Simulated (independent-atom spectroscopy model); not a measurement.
# Co9S8: what X-rays and electrons would show

What would one expect for Co9S8? Wanted: its attenuation of X-rays, its X-ray refractive index, its electron mean free paths and its core-loss edges.

Program: independent-atom spectroscopy model, version 2. Model: independent atoms, textbook formulas over atomic cross sections; no chemical shifts or fine structure; level and line energies, yields and scattering factors come from tables. All values are calculated, but those marked as tabulated.

## (1) Composition and density

| Quantity | Value |
| --- | --- |
| formula | Co9S8 |
| density | 5.697 g/cm³ (from a DFT-relaxed cell) |
| molar mass | 786.88 g/mol |
| atoms per volume | 74.1 per nm³ |

| element | atoms (%) | mass (%) |
| --- | --- | --- |
| Co | 52.9 | 67.4 |
| S | 47.1 | 32.6 |

## (2) Attenuation of hard X-rays

Model: mass attenuation by the mixture rule over the Elam, Ravel and Sieber tables (photoabsorption, coherent and incoherent scattering); narrow-beam half-value layer.

The inputs of this calculation:

```json
{
  "elements": ["Co", "S"],
  "counts": [9, 8],
  "density": 5.697,
  "photon_energy": [3.32, 5, 20, 32.1, 50, 80, 100, 300, 636.0, 661.7]
}
```

Units: density in g/cm³, photon_energy in keV.

The script writes no log. Its result record:

```text
{
  "status": "converged",
  "mass_attenuation [cm^2/g]": [653.48, 217.71, 21.078, 5.5607, 1.636, 0.51661, 0.33205, 0.10932, 0.075537, 0.074115],
  "half_value_layer [mm]": [0.0018619, 0.0055884, 0.057723, 0.2188, 0.7437, 2.3551, 3.6642, 11.13, 16.107, 16.416],
  "photo_share [%]": [99.561, 98.985, 97.265, 93.537, 84.821, 64.192, 50.289, 5.4347, 1.0423, 0.96576],
  "coherent_share [%]": [0.4335, 0.98942, 2.1603, 4.0474, 6.6747, 9.4539, 9.8687, 3.7462, 1.2347, 1.1632],
  "incoherent_share [%]": [0.0059919, 0.025705, 0.5743, 2.4158, 8.5044, 26.354, 39.842, 90.819, 97.723, 97.871]
}
```

With the share that passes 1 mm:

| energy (keV) | μ/ρ (cm²/g) | μ (1/cm) | half-value layer (mm) | through 1 mm |
| --- | --- | --- | --- | --- |
| 3.320 | 653 | 3720 | 0.00186 | < 1e-13 |
| 5.000 | 218 | 1240 | 0.00559 | < 1e-13 |
| 20.00 | 21.1 | 120 | 0.0577 | 6.1e-06 |
| 32.10 | 5.56 | 31.7 | 0.219 | 0.042 |
| 50.00 | 1.64 | 9.32 | 0.744 | 0.39 |
| 80.00 | 0.517 | 2.94 | 2.36 | 0.75 |
| 100.0 | 0.332 | 1.89 | 3.66 | 0.83 |
| 300.0 | 0.109 | 0.623 | 11.1 | 0.94 |
| 636.0 | 0.0755 | 0.430 | 16.1 | 0.96 |
| 661.7 | 0.0741 | 0.422 | 16.4 | 0.96 |

## (3) X-ray refractive index

Model: refractive index n = 1 - delta + i beta from Henke atomic scattering factors, independent atoms (rough under about 100 eV); 1/e length of the intensity, critical angle sqrt(2 delta) where beta is under 0.3 delta.

The inputs of this calculation:

```json
{
  "elements": ["Co", "S"],
  "counts": [9, 8],
  "density": 5.697,
  "photon_energy": [91.84, 113.0, 183.3, 277.0, 303.0, 4510.8, 6403.8, 22162.9, 24200.0, 25500.0]
}
```

Units: density in g/cm³, photon_energy in eV.

The script writes no log. Its result record:

```text
{
  "status": "converged",
  "delta": [0.042165, 0.030549, 0.013905, 0.0090408, 0.0079925, 5.4277e-05, 2.64e-05, 2.2913e-06, 1.92e-06, 1.7283e-06],
  "beta": [0.031785, 0.021021, 0.013792, 0.0052807, 0.0040976, 3.4792e-06, 9.2952e-07, 3.7883e-08, 2.6882e-08, 2.1905e-08],
  "attenuation_length [um]": [0.033799, 0.041536, 0.039028, 0.067451, 0.079467, 6.2867, 16.575, 117.51, 151.67, 176.64],
  "critical_angle [deg]": ["-", "-", "-", "-", "-", 0.59696, 0.41633, 0.12265, 0.11228, 0.10652],
  "electron_density [1/A^3]": 1.6175
}
```

As a table, with the wavelength and the ratio β/δ:

| energy (eV) | λ (nm) | δ | β | β/δ | 1/e length (μm) |
| --- | --- | --- | --- | --- | --- |
| 91.840 | 13.50 | 0.0422 | 0.0318 | 0.75 | 0.0338 |
| 113.00 | 10.97 | 0.0305 | 0.0210 | 0.69 | 0.0415 |
| 183.30 | 6.764 | 0.0139 | 0.0138 | 0.99 | 0.0390 |
| 277.00 | 4.476 | 0.00904 | 0.00528 | 0.58 | 0.0675 |
| 303.00 | 4.092 | 0.00799 | 0.00410 | 0.51 | 0.0795 |
| 4510.8 | 0.2749 | 5.43e-05 | 3.48e-06 | 0.064 | 6.29 |
| 6403.8 | 0.1936 | 2.64e-05 | 9.30e-07 | 0.035 | 16.6 |
| 22163 | 0.05594 | 2.29e-06 | 3.79e-08 | 0.017 | 118 |
| 24200 | 0.05123 | 1.92e-06 | 2.69e-08 | 0.014 | 152 |
| 25500 | 0.04862 | 1.73e-06 | 2.19e-08 | 0.013 | 177 |

## (4) Inelastic and elastic paths

Model: electron mean free paths: inelastic by TPP-2M with the stated gap parameter, elastic and transport from Dirac partial-wave cross sections of free atoms, attenuation length as the inelastic path times 1 - 0.738 albedo.

The inputs of this calculation:

```json
{
  "elements": ["Co", "S"],
  "counts": [9, 8],
  "density": 5.697,
  "electron_energy": [300.0, 327.0, 500.0, 700.0, 717.0, 1200.0, 1400.0, 8000.0],
  "valence_electrons": 129,
  "tpp_gap_parameter": 0.0
}
```

Units: density in g/cm³, electron_energy in eV, tpp_gap_parameter in eV.

The script writes no log. Its result record:

```text
{
  "status": "converged",
  "inelastic [nm]": [0.8137, 0.85756, 1.1317, 1.4343, 1.4594, 2.1437, 2.4141, 9.9833],
  "elastic [nm]": [0.4432, 0.46409, 0.58231, 0.70424, 0.7142, 0.96974, 1.0652, 3.5788],
  "transport [nm]": [1.3005, 1.433, 2.308, 3.5175, 3.6319, 7.316, 9.088, 135.55],
  "albedo": [0.38487, 0.37439, 0.32901, 0.28965, 0.28665, 0.22661, 0.20989, 0.068597],
  "attenuation_length [nm]": [0.58258, 0.62062, 0.8569, 1.1277, 1.1507, 1.7852, 2.0402, 9.4779],
  "plasmon_energy [eV]": 27.832
}
```

| energy (eV) | inelastic (nm) | elastic (nm) | transport (nm) | 3 × attenuation length (nm) |
| --- | --- | --- | --- | --- |
| 300.0 | 0.814 | 0.443 | 1.30 | 1.75 |
| 327.0 | 0.858 | 0.464 | 1.43 | 1.86 |
| 500.0 | 1.13 | 0.582 | 2.31 | 2.57 |
| 700.0 | 1.43 | 0.704 | 3.52 | 3.38 |
| 717.0 | 1.46 | 0.714 | 3.63 | 3.45 |
| 1200 | 2.14 | 0.970 | 7.32 | 5.36 |
| 1400 | 2.41 | 1.07 | 9.09 | 6.12 |
| 8000 | 9.98 | 3.58 | 136 | 28.4 |

## (5) EELS edges

Model: core-loss signal of a thin specimen = atoms x partial cross section (first Born, Dirac-Hartree-Slater continuum), each subshell from its own tabulated edge; single scattering, no white lines; K, p, d and f edges from 35 to 3200 eV, the lower partner alone where a pair is split widely.

The inputs of this calculation:

```json
{
  "elements": ["Co", "S"],
  "counts": [9, 8],
  "density": 5.697,
  "beam_energy": 80,
  "collection_angle": 20,
  "window": 200
}
```

Units: density in g/cm³, beam_energy in keV, collection_angle in mrad, window in eV.

The script writes no log. Its result record:

```text
{
  "status": "converged",
  "edge_element": ["Co", "S", "Co", "S"],
  "edge_name": ["M23", "L23", "L23", "K"],
  "edge_energy [eV]": [58.9, 162.5, 778.1, 2472.0],
  "edge_cross_section [b]": [74098.0, 99139.0, 4919.7, 57.628],
  "edge_signal [% of strongest]": [84.084, 100.0, 5.5828, 0.058129]
}
```

Spectrum (EELS); heights are relative areas.

```
Co M23 58.90      84.1 ###############################
 S L23 162.5       100 ################################
Co L23 778.1      5.58 #####################
    S K 2472    0.0581 ###
```
(bars on a logarithmic scale, % of the strongest)

## (6) Outcome

| quantity | value |
| --- | --- |
| half-value layer at 3.320 and 661.7 keV | 0.00186 and 16.4 mm |
| δ, β at 25500 eV | 1.73e-06, 2.19e-08 |
| 1/e length at 25500 eV | 177 μm |
| critical angle there | 0.107° |
| inelastic path at 1200 eV | 2.14 nm |
| attenuation length there | 1.79 nm |
| free-electron plasmon energy | 27.8 eV |
| strongest loss edge | S L23, 162.5 eV |

In words: Compton scattering overtakes photoabsorption between 100.0 and 300.0 keV. The 1/e length at 25500 eV is 5200 times that at 91.84 eV. Three attenuation lengths at 1200 eV make 5.4 nm, the depth that gives 95 % of the signal at normal exit. Above that the inelastic path grows about as energy to the power 0.81. With the gap parameter at zero the paths are too short if the compound is an insulator. With 47 % of the atoms, S carries 53 % of the listed signal. Co M23 follows closely at 84 %. Bonding is absent from the model, so shifts and fine structure near edges are missing.
